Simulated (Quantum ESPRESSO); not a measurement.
## IrPt under changes of volume

One of the cells (15.111 Å³/atom); the others are scaled copies at fixed shape and fractional positions:

```
Pt Ir
1.0
     1.39242    0.80392    4.49970
    -1.39242    0.80392    4.49970
     0.00000   -1.60783    4.49970
Pt Ir
1 1
Direct
  0.50000 0.50000 0.50000
  0.00000 0.00000 0.00000
```

The cell comes from a database or a generator and needn't be the stable form of this composition.

```yaml
Program: Quantum ESPRESSO 7.5
Functional: r2SCAN
Potentials_or_basis: SG15 PBE 1.2
Cutoff: 952 eV
Density_cutoff: 3810 eV
k_mesh: 4 × 4 × 4
Occupations: fermi-dirac, width 0.05 eV
Spin: no spin polarisation
```

| volume (Å³/atom) | energy over the lowest point (meV/atom) | pressure (GPa) |
| --- | --- | --- |
| 14.204 | 9.75 | 9.1 |
| 14.506 | 0.00 | 1.5 |
| 14.809 | ? | ? |
| 15.111 | 19.62 | -11.2 |
| 15.413 | 45.86 | -16.4 |
| 15.715 | 81.31 | -20.9 |
| 16.017 | 124.81 | -24.9 |

Q: What does the run at 14.809 Å³/atom give?

A: Energy over the lowest point 3.84 meV/atom; pressure -5.3 GPa.

Worked out: A Birch-Murnaghan fit of order 3 (a polynomial in V^(-2/3)) to the other rows has its minimum at 14.57 Å³/atom with B0 = V·E''(V) = 338 GPa and B' = 5.2 at fixed shape and positions, which overstates the stiffness. It gives 3.85 meV/atom at 14.809 Å³/atom, against the run's 3.84, and -dE/dV = -5.3 GPa, against -5.3.

Energies are extrapolated to zero smearing.

Caveats: all runs use coarse meshes; the potentials were made for another functional, which shifts forces and pressure.

Run times: 7 timed runs behind this (r2SCAN single point; inputs of 2 atoms) needed 3.6 to 3.9 min of wall time each (median 3.7 min), on 2 MPI ranks of Arm Neoverse V1. Launch command: `OMP_NUM_THREADS=1 mpirun -n 2 pw.x -nk 2 -in pw.in > pw.out`. The hosts were shared with other jobs, which can slow a run.
